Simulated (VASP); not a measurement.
# NaI: supercell bands unfolded

NaI, Fm-3m (no. 225), 16 atoms in the cell. PBE, bands of a supercell unfolded onto the primitive cell; PAW potentials I, Na_pv (PBE set).

## Input

INCAR.step1:
```
PREC     = Accurate       # precision mode
ENCUT    = 450            # plane-wave cutoff, eV
EDIFF    = 1E-6           # SCF threshold, eV
ISMEAR   = 0              # smearing method
SIGMA    = 0.02           # smearing width, eV
LASPH    = True           # aspherical terms in the spheres
LREAL    = False          # projectors in reciprocal space
ALGO     = Normal         # electronic algorithm
NELM     = 120            # most SCF steps
LWAVE    = False          # write WAVECAR
LCHARG   = False          # write CHGCAR
NBANDS   = 14             # bands
KPAR     = 2            
GGA      = PE             # functional
```

INCAR.step2, as INCAR.step1 but for:
```
- LREAL = False
- LWAVE = False
- NBANDS = 14
- KPAR = 2
+ LREAL = Auto
+ LWAVE = True
+ NBANDS = 70
+ NCORE = 4
```

INCAR.step3, as INCAR.step2 but for:
```
- NELM = 120
- LWAVE = True
- NCORE = 4
+ NELM = 3
+ ISTART = 1
+ LWAVE = False
+ LKPROJ = True
+ NPAR = 1
```

KPOINTS.step1:
```
k-points
0
Gamma
  4 4 4
```

KPOINTS.step2:
```
k-points
0
Gamma
  2 2 2
```

POSCAR.prim:
```
NaI
1.0
    0.0000000000      3.2364000000      3.2364000000
    3.2364000000      0.0000000000      3.2364000000
    3.2364000000      3.2364000000      0.0000000000
I Na
1 1
Direct
    0.5000000000      0.5000000000      0.5000000000
    0.0000000000      0.0000000000      0.0000000000
```

POSCAR.step1:
```
NaI
1.0
    0.0000000000      3.2364000000      3.2364000000
    3.2364000000      0.0000000000      3.2364000000
    3.2364000000      3.2364000000      0.0000000000
I Na
1 1
Direct
    0.5000000000      0.5000000000      0.5000000000
    0.0000000000      0.0000000000      0.0000000000
```

POSCAR.step2:
```
NaI
1.0
    0.0000000000      6.4728000000      6.4728000000
    6.4728000000      0.0000000000      6.4728000000
    6.4728000000      6.4728000000      0.0000000000
I Na
8 8
Direct
    0.2500000000      0.2500000000      0.2500000000
    0.2500000000      0.2500000000      0.7500000000
    0.2500000000      0.7500000000      0.2500000000
    0.2500000000      0.7500000000      0.7500000000
    0.7500000000      0.2500000000      0.2500000000
    0.7500000000      0.2500000000      0.7500000000
    0.7500000000      0.7500000000      0.2500000000
    0.7500000000      0.7500000000      0.7500000000
    0.0000000000      0.0000000000      0.0000000000
    0.0000000000      0.0000000000      0.5000000000
    0.0000000000      0.5000000000      0.0000000000
    0.0000000000      0.5000000000      0.5000000000
    0.5000000000      0.0000000000      0.0000000000
    0.5000000000      0.0000000000      0.5000000000
    0.5000000000      0.5000000000      0.0000000000
    0.5000000000      0.5000000000      0.5000000000
```

Commands (each step's output is kept before the next begins):
```
cat potpaw_PBE.64/I/POTCAR potpaw_PBE.64/Na_pv/POTCAR > POTCAR
cp INCAR.step1 INCAR
cp KPOINTS.step1 KPOINTS
cp POSCAR.step1 POSCAR
mpirun -np 4 vasp_std > vasp.out
rm WAVECAR CHG
cp INCAR.step2 INCAR
cp KPOINTS.step2 KPOINTS
cp POSCAR.step2 POSCAR
mpirun -np 4 vasp_std > vasp.out
cp INCAR.step3 INCAR
mpirun -np 1 vasp_std > vasp.out
```

## Result

- Gap after unfolding (eV): 3.64
- Smallest direct gap after unfolding (eV): 3.64
- Mean change of the direct gaps against the primitive cell (eV): 0.000

Levels next to the gap by k point of the primitive cell, with the weight of each level there (of the pseudo-orbitals, which aren't normalised, so it needn't be 1 for a state of one k point):

| k point | Highest filled (eV) | Weight | Lowest empty (eV) | Weight | Gap there in the primitive cell (eV) |
|---|---|---|---|---|---|
| (0, 0, 0) | 0.81 | 1.13 | 4.45 | 1.17 | 3.64 |
| (0.25, 0, 0) | 0.66 | 1.13 | 5.74 | 1.12 | 5.07 |
| (-0.5, -0.5, 0) | 0.07 | 1.11 | 5.30 | 1.02 | 5.23 |
| (-0.5, 0, 0) | 0.53 | 1.12 | 5.90 | 1.06 | 5.37 |
| (0.25, 0.25, 0) | 0.41 | 1.12 | 6.09 | 1.11 | 5.68 |
| (0.25, -0.5, 0) | 0.28 | 1.11 | 6.29 | 1.02 |  |
| (-0.25, 0.25, 0) | 0.52 | 1.12 | 7.02 | 1.05 | 6.50 |
| (-0.25, 0.25, -0.5) | -0.12 | 1.10 | 6.63 | 1.02 |  |

Limits: spin-orbit coupling is left out, which changes bands, gaps and masses where heavy elements take part.

VASP 6.6.1 took 50 s on up to 4 cores (Intel Xeon 6975P-C (Granite Rapids)), a shared host.
